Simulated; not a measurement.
## Energy, volume and coordination in LiBe

These are results of DFT PBE, scalar-relativistic, plane waves, PAW, not measurements. Settings: cutoff 420 eV, Γ-centred meshes spaced at most about 0.3 Å⁻¹, and about 0.25 Å⁻¹ or finer for metals (2π included), Gaussian smearing. No spin polarisation.

All energies are static (0 K, no zero-point motion). Rows are sorted by volume; energies count from the lowest form computed. Coordination counts all near atoms (those within 1.25 times the shortest distance at each site; a plus sign parts nearer from farther groups; a slash parts the counts of unlike sites). The table shows 5 of 7 forms computed.

```tsv
row	form	source	atoms	coordination	V (Å³/atom)	gap on mesh (eV)	ΔE (meV/atom)
1	P1	invented	2	Li 12, Be 12	10.8	0	118
2	CuPt (L1_1) type, R-3m	invented	2	Li 12, Be 12	10.8	0	125
3	P-3m1	invented	4	Li 9+3, Be 12	11.2	0	102
4	C2/m	invented	8	Li 12/8+4/13, Be 8/10	11.4	0	?
5	Pmmn	Materials Project, symmetry changed	4	Li 9+4, Be 4+6	12.1	0	0
```

The cell of row 4:

```cif
data_structure
_symmetry_space_group_name_H-M 'C2/m'
_symmetry_Int_Tables_number 12
_cell_length_a 7.8458
_cell_length_b 3.8722
_cell_length_c 6.5337
_cell_angle_alpha 90.000
_cell_angle_beta 113.810
_cell_angle_gamma 90.000
_cell_volume 181.60
loop_
_atom_site_label
_atom_site_type_symbol
_atom_site_symmetry_multiplicity
_atom_site_Wyckoff_symbol
_atom_site_fract_x
_atom_site_fract_y
_atom_site_fract_z
_atom_site_occupancy
Li1 Li 2 a 0.00000 0.00000 0.00000 1
Li2 Li 4 i 0.23692 0.50000 0.64530 1
Li3 Li 2 c 0.00000 0.00000 0.50000 1
Be1 Be 4 i 0.75976 0.00000 0.10135 1
Be2 Be 4 i 0.99611 0.50000 0.18360 1
```

Q: How far above the lowest form does the open row lie?

A: 48 meV/atom, which puts it above row 5 and below row 3. Counting all near atoms, row 4 has Li 12/8+4/13, Be 8/10 and the lowest form (row 5) has Li 9+4, Be 4+6.

Materials Project cells can be hypothetical, and an observed structure of this formula, if there is one, may be missing.

Cells relaxed within their symmetry can be saddle points. Some types were kept out of the candidates beforehand, so the set may lack a known form.
